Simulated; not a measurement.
**RuF6: a listed cell, distorted in several ways**

Aim: see how energy, forces, stress and gap of RuF6 answer to distortions that keep the symmetry. Nothing is relaxed unless a step says so.

Method: DFT PBEsol, scalar-relativistic, plane waves, PAW.

2 further runs of the same task are left out: 2 that didn't finish.

## (1) Starting point

Symmetry: Im-3m, No. 229, cubic system. Conventional cell: a = 6.274 Å, b = 6.274 Å, c = 6.274 Å, α = 90.00°, β = 90.00°, γ = 90.00°. Ru (site symmetry m-3m) is surrounded by 6 F at 1.83 Å. F (site symmetry 4mm) is surrounded by 1 Ru at 1.83 Å.

Coordinates:

```cif
data_structure
_symmetry_space_group_name_H-M 'Im-3m'
_symmetry_Int_Tables_number 229
_cell_length_a 6.2739
_cell_length_b 6.2739
_cell_length_c 6.2739
_cell_angle_alpha 90.000
_cell_angle_beta 90.000
_cell_angle_gamma 90.000
_cell_volume 246.96
loop_
_atom_site_label
_atom_site_type_symbol
_atom_site_symmetry_multiplicity
_atom_site_Wyckoff_symbol
_atom_site_fract_x
_atom_site_fract_y
_atom_site_fract_z
_atom_site_occupancy
Ru1 Ru 2 a 0.00000 0.00000 0.00000 1
F1 F 12 e 0.29155 0.00000 0.00000 1
```

The structure comes from the Materials Project (structure only).

## (2) Reference: the cell as listed

File input.yaml:

```yaml
crystal:
  lattice:
    - [-3.1369708833, 3.1369708833, 3.1369708833]
    - [3.1369708833, -3.1369708833, 3.1369708833]
    - [3.1369708833, 3.1369708833, -3.1369708833]
  atoms:
    - { symbol: Ru, position: [0.0, 0.0, 0.0], spin: 1.0 }
    - { symbol: F, position: [0.0, 0.29154767, 0.29154767] }
    - { symbol: F, position: [0.0, 0.70845233, 0.70845233] }
    - { symbol: F, position: [0.29154767, 0.0, 0.29154767] }
    - { symbol: F, position: [0.70845233, 0.0, 0.70845233] }
    - { symbol: F, position: [0.29154767, 0.29154767, 0.0] }
    - { symbol: F, position: [0.70845233, 0.70845233, 0.0] }
basis:
  ecutwfc: 420
kpoints:
  mp_grid: { grid: [8, 8, 8] }
hamiltonian:
  xc: pbesol
scf:
  occupations: { method: gaussian, width: 0.1 }
output:
  forces: true
  stress: true
  eigenvalues: true
  populations: true
  write_density: true
  write_potential: true
  elf: true
  volumetric_format: npy
magnetization:
  spin_polarized: true
```

Started as:

```sh
dft run input.yaml --threads 1 --pin off --max-ram 2560MiB --backend cpu --events-out ev --progress --plain --runs-dir out
```

The program printed (excerpt; [...] marks lines left out):

```text
Warning: RAYON_NUM_THREADS=1 ignored (pool sized by the plan → 1); use --threads N
[...]
Pseudopotentials: kind: paw
Pseudopotential: Ru, paw, valence charge 16, recommended cutoff 420 eV (normal), Ru.paw
Pseudopotential: F, paw, valence charge 7, recommended cutoff 420 eV (normal), F.paw
Functional definition: PBEsol
[...]
Crystal: 7 atoms, lattice volume = 123.479 Å³
Basis set: ecut = 420 eV, 2347 PW (Γ), exchange–correlation on 80×80×80 points (8 copies of the dense FFT grid, shifted against one another)
Bands: 37, of which v1, the nominal top of the filled ones, is band 29 counted from 1 (28 counted from 0)
Symmetry: 48 space group operations
Space group: Im-3m (ITA 229), of the structure as read, at distance tolerance 5.0e-5 Å
Magnetic group: BNS 229.140 (UNI 1642), of the structure as read, at distance tolerance 5.0e-5 Å
k-points: 29 of 512
[...]
Starting moments: Σ|m| = 1 μB on 1 of 7 sites
[...]
SCF iter   1: F=—  HF=-10613.222599 eV  |F-HF|=—  |Δ(HF+E_count)|=         —  Δρ=3.01e-2 (↑3.01e-2 ↓2.69e-2)  dr2=5.24e-1  dr2_m=4.49e-1  M=2.000 μB ∫|m|=2.015 μB  β_m=0.30  ethr=8.87e-4  ⟨swp⟩=1.5  Hψ=11277  notcnv=0
[...]
SCF iter  11: F=-10613.489999 eV  HF=-10613.489999 eV  |F-HF|=4.79e-9  |Δ(HF+E_count)|=   6.32e-9  Δρ=1.20e-6 (↑7.36e-7 ↓1.20e-6)  dr2=5.21e-9  dr2_m=1.23e-10  M=2.000 μB ∫|m|=2.050 μB  ethr=4.41e-12  ⟨swp⟩=10.1  Hψ=12744  notcnv=0
[...]
SCF converged after 11 iterations
Magnetization: 2.0000 μB (30.0000 up, 28.0000 down)
Absolute magnetization: 2.0529 μB (∫|ρ↑−ρ↓|, with the PAW one-centre terms)
Spin contamination: 0.0094 ħ² per cell (⟨S²⟩ above its minimum at these occupations)
[...]
Free energy (F): -10613.489999 eV
[...]
E sigma→0 (E₀):  -10613.460271 eV
Entropy (-TS):   -0.059457 eV (-8.494 meV/atom)
Fermi energy:    -0.629156 eV
[...]
--- Forces (eV/Å), atoms counted from 1 ---
  atom   1  Ru    -0.00000000     0.00000000    -0.00000000
  atom   2  F     -0.17356541     0.00000000     0.00000000
  atom   3  F      0.17356541     0.00000000    -0.00000000
  atom   4  F      0.00000000    -0.17356541    -0.00000000
  atom   5  F     -0.00000000     0.17356541     0.00000000
  atom   6  F      0.00000000     0.00000000    -0.17356541
  atom   7  F     -0.00000000    -0.00000000     0.17356541
[...]
--- Stress (GPa, compression-positive) ---
       -0.046679       0.000000      -0.000000
       -0.000000      -0.046679       0.000000
        0.000000       0.000000      -0.046679
  P = ⅓ Tr σ = -0.0467 GPa (-0.467 kbar)
--- Band table (eV; the first three rows and the last of 58) ---
[...]
--- Löwdin populations: 7 sites ---
  site symbol       q [e]    m [muB]
     0     Ru     13.9632     1.2039
     1      F      7.2957     0.1250
     2      F      7.2957     0.1250
     3      F      7.2957     0.1250
     4      F      7.2957     0.1250
     5      F      7.2957     0.1250
     6      F      7.2957     0.1250
  spilling = 0.004528 (of n_electrons = 58.000000)
```

It took 16 s on 1 thread of an x86-64 CPU, shared host; peak memory 0.6 GiB.

Per atom:

```
atom  moment in the atom's sphere (μB)  Löwdin electrons
 Ru1                              0.96             13.96
  F2                              0.10              7.30
  F3                              0.10              7.30
  F4                              0.10              7.30
  F5                              0.10              7.30
  F6                              0.10              7.30
  F7                              0.10              7.30
```

The Löwdin counts miss 0.26 of the 58 electrons, which the atomic orbitals do not span, so they are no charges.

Axes a, b and c in the maps are those of this run's conventional cell (a, b, c = 6.274, 6.274, 6.274 Å).

Density in a lattice plane of the grid's cell (edges 6.27 and 6.27 Å, at 0.000 of the third edge), which holds Ru and F.

Values in e/Å³, 12 rows by 12 columns:
```
5.56 2.54 0.63 2.44 2.37 0.28 0.04 0.28 2.35 2.44 0.63 2.54
1.42 0.63 0.16 0.17 0.14 0.04 0.01 0.04 0.14 0.17 0.16 0.63
9.31 2.44 0.17 0.02 0.01 0.01 0.00 0.01 0.01 0.02 0.17 2.44
9.45 2.37 0.14 0.01 0.01 0.01 0.01 0.01 0.01 0.01 0.14 2.35
0.70 0.28 0.04 0.01 0.01 0.03 0.04 0.03 0.01 0.01 0.04 0.28
0.07 0.04 0.01 0.00 0.01 0.04 0.07 0.04 0.01 0.00 0.01 0.04
0.70 0.28 0.04 0.01 0.01 0.03 0.04 0.03 0.01 0.01 0.04 0.28
9.45 2.35 0.14 0.01 0.01 0.01 0.01 0.01 0.01 0.01 0.14 2.37
9.31 2.44 0.17 0.02 0.01 0.01 0.00 0.01 0.01 0.02 0.17 2.44
1.42 0.63 0.16 0.17 0.14 0.04 0.01 0.04 0.14 0.17 0.16 0.63
5.56 2.54 0.63 2.44 2.35 0.28 0.04 0.28 2.37 2.44 0.63 2.54
9.95 5.56 1.42 9.31 9.45 0.70 0.07 0.70 9.45 9.31 1.42 5.56
```
Columns run along the first of these edges and rows up along the second, over one cell in 12 and 12 even steps from the bottom left corner. Atoms in the plane (fractional): Ru at (0.00, 0.00), F at (0.29, 0.00), F at (0.71, 0.00), F at (0.00, 0.29), F at (0.00, 0.71).

ELF in the same plane.

Values, 12 rows by 12 columns:
```
0.59 0.51 0.29 0.78 0.82 0.55 0.01 0.55 0.82 0.78 0.29 0.51
0.41 0.29 0.08 0.29 0.47 0.17 0.00 0.17 0.47 0.29 0.07 0.29
0.57 0.78 0.29 0.01 0.01 0.00 0.00 0.00 0.01 0.01 0.29 0.78
0.68 0.82 0.47 0.01 0.00 0.00 0.00 0.00 0.00 0.01 0.47 0.82
0.69 0.55 0.17 0.00 0.00 0.01 0.01 0.01 0.00 0.00 0.17 0.55
0.01 0.01 0.00 0.00 0.00 0.01 0.01 0.01 0.00 0.00 0.00 0.01
0.69 0.55 0.17 0.00 0.00 0.01 0.01 0.01 0.00 0.00 0.17 0.55
0.68 0.82 0.47 0.01 0.00 0.00 0.00 0.00 0.00 0.01 0.47 0.82
0.57 0.78 0.29 0.01 0.01 0.00 0.00 0.00 0.01 0.01 0.29 0.78
0.41 0.29 0.07 0.29 0.47 0.17 0.00 0.17 0.47 0.29 0.08 0.29
0.59 0.51 0.29 0.78 0.82 0.55 0.01 0.55 0.82 0.78 0.29 0.51
0.13 0.59 0.41 0.57 0.68 0.69 0.01 0.69 0.68 0.57 0.41 0.59
```
Columns run along the first of these edges and rows up along the second, over one cell in 12 and 12 even steps from the bottom left corner. Atoms in the plane (fractional): Ru at (0.00, 0.00), F at (0.29, 0.00), F at (0.71, 0.00), F at (0.00, 0.29), F at (0.00, 0.71).

Both are smooth fields of the valence electrons: close to the nuclei they are not physical.

Spin density (up less down) in a lattice plane of the grid's cell (edges 6.27 and 6.27 Å, at 0.000 of the third edge), which holds Ru and F.

Values in e/Å³, 12 rows by 12 columns:
```
 0.08  0.32  0.02  0.03  0.05  0.00  0.00  0.00  0.05  0.03  0.02  0.32
 0.00  0.02  0.00  0.00  0.00  0.00  0.00  0.00  0.00  0.00  0.00  0.02
-0.03  0.03  0.00  0.00  0.00  0.00  0.00  0.00  0.00  0.00  0.00  0.03
 0.04  0.05  0.00  0.00  0.00  0.00  0.00  0.00  0.00  0.00  0.00  0.05
-0.01  0.00  0.00  0.00  0.00  0.00  0.00  0.00  0.00  0.00  0.00  0.00
 0.00  0.00  0.00  0.00  0.00  0.00  0.00  0.00  0.00  0.00  0.00  0.00
-0.01  0.00  0.00  0.00  0.00  0.00  0.00  0.00  0.00  0.00  0.00  0.00
 0.04  0.05  0.00  0.00  0.00  0.00  0.00  0.00  0.00  0.00  0.00  0.05
-0.03  0.03  0.00  0.00  0.00  0.00  0.00  0.00  0.00  0.00  0.00  0.03
 0.00  0.02  0.00  0.00  0.00  0.00  0.00  0.00  0.00  0.00  0.00  0.02
 0.08  0.32  0.02  0.03  0.05  0.00  0.00  0.00  0.05  0.03  0.02  0.32
 0.92  0.08  0.00 -0.03  0.04 -0.01  0.00 -0.01  0.04 -0.03  0.00  0.08
```
Columns run along the first of these edges and rows up along the second, over one cell in 12 and 12 even steps from the bottom left corner. Atoms in the plane (fractional): Ru at (0.00, 0.00), F at (0.29, 0.00), F at (0.71, 0.00), F at (0.00, 0.29), F at (0.00, 0.71).

The highest ELF values outside the cores: 0.84 beside F, off the lines to its neighbours, 0.5 Å from F.

## (3) Changed: mp_grid.grid [6, 6, 6]

Changes to input.yaml since step 2:

```diff
@@ -16,3 +16,3 @@
 kpoints:
-  mp_grid: { grid: [8, 8, 8] }
+  mp_grid: { grid: [6, 6, 6] }
 hamiltonian:
@@ -23,9 +23,4 @@
   forces: true
+  eigenvalues: true
   stress: true
-  eigenvalues: true
-  populations: true
-  write_density: true
-  write_potential: true
-  elf: true
-  volumetric_format: npy
 magnetization:
```

Started as:

```sh
dft run input.yaml --threads 1 --pin off --max-ram 2560MiB --backend cpu --events-out ev --progress --plain --runs-dir out
```

The program printed (excerpt; [...] marks lines left out):

```text
Warning: RAYON_NUM_THREADS=1 ignored (pool sized by the plan → 1); use --threads N
[...]
[... 4 set-up lines as earlier in the session ...]
[...]
Crystal: 7 atoms, lattice volume = 123.479 Å³
Basis set: ecut = 420 eV, 2347 PW (Γ), exchange–correlation on 80×80×80 points (8 copies of the dense FFT grid, shifted against one another)
Bands: 37, of which v1, the nominal top of the filled ones, is band 29 counted from 1 (28 counted from 0)
[... 2 set-up lines as earlier in the session ...]
Magnetic group: BNS 229.140 (UNI 1642), of the structure as read, at distance tolerance 5.0e-5 Å
k-points: 16 of 216
[...]
Starting moments: Σ|m| = 1 μB on 1 of 7 sites
[...]
Magnetization: 2.0000 μB (30.0000 up, 28.0000 down)
Absolute magnetization: 2.0529 μB (∫|ρ↑−ρ↓|, with the PAW one-centre terms)
Spin contamination: 0.0094 ħ² per cell (⟨S²⟩ above its minimum at these occupations)
[...]
Free energy (F): -10613.489787 eV
[...]
E sigma→0 (E₀):  -10613.460064 eV
Entropy (-TS):   -0.059444 eV (-8.492 meV/atom)
Fermi energy:    -0.629168 eV
[...]
--- Forces (eV/Å), atoms counted from 1 ---
  atom   1  Ru    -0.00000000     0.00000000    -0.00000000
  atom   2  F     -0.17352788    -0.00000000    -0.00000000
  atom   3  F      0.17352788     0.00000000     0.00000000
  atom   4  F      0.00000000    -0.17352788     0.00000000
  atom   5  F     -0.00000000     0.17352788    -0.00000000
  atom   6  F      0.00000000     0.00000000    -0.17352788
  atom   7  F     -0.00000000    -0.00000000     0.17352788
[...]
--- Stress (GPa, compression-positive) ---
       -0.047262      -0.000000      -0.000000
       -0.000000      -0.047262      -0.000000
        0.000000      -0.000000      -0.047262
  P = ⅓ Tr σ = -0.0473 GPa (-0.473 kbar)
--- Band table (eV; the first three rows and the last of 32) ---
[...]
```

Wall time 7.8 s (1 thread of an x86-64 CPU, shared host); peak memory 0.54 GiB.

```
    run     ending  energy change  pressure (GPa)  gap (eV)  abs. moment (μB)  force (eV/Å)  cycles   time
 step 2  converged              0             0.0      0.00              2.05          0.17      11   16 s
variant  converged   0.0 meV/atom             0.0      0.00              2.05          0.17      11  7.8 s
```

Changing the k-point mesh hardly moves the energy: 0.0 meV/atom.

[end of part 1 of 2]
